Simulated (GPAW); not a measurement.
Here is a GPAW 26.7.0 calculation.

Contents of run.py:

```python
from ase import Atoms
from ase.calculators.mixing import SumCalculator
from ase.filters import FrechetCellFilter
from ase.io import write
from ase.optimize import BFGS
from dftd3.ase import DFTD3
from gpaw import GPAW, PW, setup_paths

setup_paths.insert(0, '.')

atoms = Atoms(['Ru', 'Ru'],
              cell=[[2.7058, 0.0, 0.0],
                    [-1.3529, 2.3432915376, 0.0],
                    [0.0, 0.0, 4.2819]],
              scaled_positions=[[0.6666666667, 0.3333333333, 0.75],
                                [0.3333333333, 0.6666666667, 0.25]],
              pbc=True)

calc = GPAW(mode=PW(600),
            xc='PBEsol',
            kpts={'size': (8, 8, 5), 'gamma': True},
            occupations={'name': 'fermi-dirac', 'width': 0.05},
            nbands=29,
            convergence={'density': 1e-05, 'forces': 0.0001},
            maxiter=150,
            txt='gpaw.txt')
atoms.calc = SumCalculator([calc, DFTD3(damping='d3bj', params_tweaks=dict(method='pbesol', atm=True))])
opt = BFGS(FrechetCellFilter(atoms), trajectory='relax.traj', logfile='-')
done = opt.run(fmax=0.02, steps=60)
calc.write('gs.gpw')
write('result.traj', atoms)
print('Converged:', done)
print('Cell:', atoms.cell.cellpar().round(4))
print('Volume:', round(atoms.get_volume(), 4))
print(atoms.get_scaled_positions().round(5))
```

Potentials or basis: PAW data sets generated in the run's folder for this functional, pw.

Launch:

```console
$ gpaw-setup -f PBEsol Ru
$ OMP_NUM_THREADS=1 python run.py
```

(1) Predict the dispersion energy per atom.

(2) Estimate the band gap on the k mesh.

(3) What does it give for the relaxed cell?

(4) Predict the space group after relaxing (to 0.05 Å).

Answers

(1) -0.538 eV.

(2) none (metal or under the smearing width).

(3) a = 2.672 Å, b = 2.672 Å, c = 4.224 Å, α = 90.00°, β = 90.00°, γ = 120.00°.

(4) P6_3/mmc (No. 194).

Caveat: the real-space grid changes only in steps as the cell moves.

The GPAW run behind this (2 atoms in its input) took 65 s (wall time) on one thread of Arm Neoverse V1. The host was shared with other jobs, which can slow a run.
